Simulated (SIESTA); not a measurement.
# MgTe: equation of state with PBEsol

Crystal: MgTe.

```
CELL_PARAMETERS angstrom
0.00000 2.97240 2.97240
2.97240 0.00000 2.97240
2.97240 2.97240 0.00000
ATOMIC_POSITIONS crystal
Te 0.50000 0.50000 0.50000
Mg 0.00000 0.00000 0.00000
```

The cell comes from a database or a generator and needn't be the stable form of this composition.

| Item | Value |
| --- | --- |
| Program | SIESTA 5.4.2 |
| Task | equation of state |
| Functional | PBEsol |
| Potentials or basis | PseudoDojo 0.4 standard (PBEsol files) |
| Basis | DZP (energy shift 0.003 Ry; two zetas on semicore shells) |
| Grid cutoff | 800 Ry |
| Energy shift | 0.003 Ry |
| k mesh | 8 × 8 × 8 |
| Occupations | fermi-dirac, width 0.05 eV |
| Spin | no spin polarisation |

```json
{"Equilibrium volume": "26.34 Å³/atom", "Bulk modulus": "51 GPa", "Pressure derivative of the bulk modulus": "4.5 (rough: it moves with the points fitted)"}
```

Energy against volume, from the lowest point:
```csv
volume (Å³/atom),energy (meV/atom)
24.686,18.51
25.211,8.23
25.736,2.22
26.262,0.00
26.787,1.08
27.312,5.17
27.837,12.09
```

All runs of the series together: 3.1 min on 1 thread of Arm Neoverse V1, with other jobs on the host.

Caveat: the basis of atomic orbitals isn't converged, which shifts pressures, moduli and gaps. The run has no spin-orbit coupling, so splittings on Te are missing.
